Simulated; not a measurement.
InBi: experiment and calculation

**The experiment to reproduce.**

“A topological material in the III-V family: heteroepitaxial InBi on InAs”, 2018, arxiv:1806.03061 quotes, for a bulk crystal of InBi: lattice constant a 5.01 Å.

From “Extremely large magnetoresistance induced by hidden three-dimensional Dirac bands in nonmagnetic semimetal InBi”, 2018, arxiv:1811.09383, for a bulk crystal of InBi: lattice constant c 4.776 Å.

The results are compared with them further down.

All numbers below come from DFT PBE, scalar-relativistic, plane waves, PAW.

Cutoff 420 eV; k points 8×8×10 on the computed 4-atom cell (Γ-centred); Gaussian smearing, width 0.10 eV; no spin polarisation.

Relaxed structure, symmetry kept:

```
In Bi
1.0
     4.96885    0.00000    0.00000
     0.00000    4.96885    0.00000
     0.00000    0.00000    5.05323
In Bi
2 2
Direct
  0.00000 0.00000 0.00000
  0.50000 0.50000 0.00000
  0.00000 0.50000 0.39120
  0.50000 0.00000 0.60880
```

```json
{
  "Space group": "P4/nmm (No. 129)",
  "Volume per atom": "210.5 bohr³",
  "Formation energy from the elements' standard states (uncorrected)": "-0.006 eV/atom",
  "Kohn–Sham band gap": "none (metal)",
  "Density of states at the Fermi level": "0.52 states/eV per cell",
  "Löwdin character within 0.5 eV of the Fermi level": "Bi 6p 57 %, In 5p 26 %, In 5s 12 %",
  "Bader charges (e)": "In (2 in the cell) 0.19, Bi (2 in the cell) -0.19"
}
```

Spin-orbit coupling is left out, which matters for the bands of heavy elements.

Measured lattice constant a of InBi: 5.01 Å (quoted in the paper above). This calculation gives 4.969 Å (-0.8 %). The measured value has few digits, which limits the comparison. Against the measured lattice constant c of InBi, 4.776 Å (the paper above), the calculated 5.053 Å is off by +5.8 %. So large a difference can come from the functional (as between layers that it hardly binds), but also from another choice of axes, another phase or a misread value. The calculation is for 0 K without zero-point motion.

Run times: 3 timed runs behind this took 23 s to 1.8 min of wall time each, on one thread of Arm Neoverse V2 (where recorded). Among them: PBE single point, 1.8 min. Launch command of the longest: `dft run input.yaml --threads 1 --pin off --max-ram 2560MiB --backend cpu --events-out ev --progress --plain --runs-dir out`. Some hosts were shared with other jobs. The program was a development build.
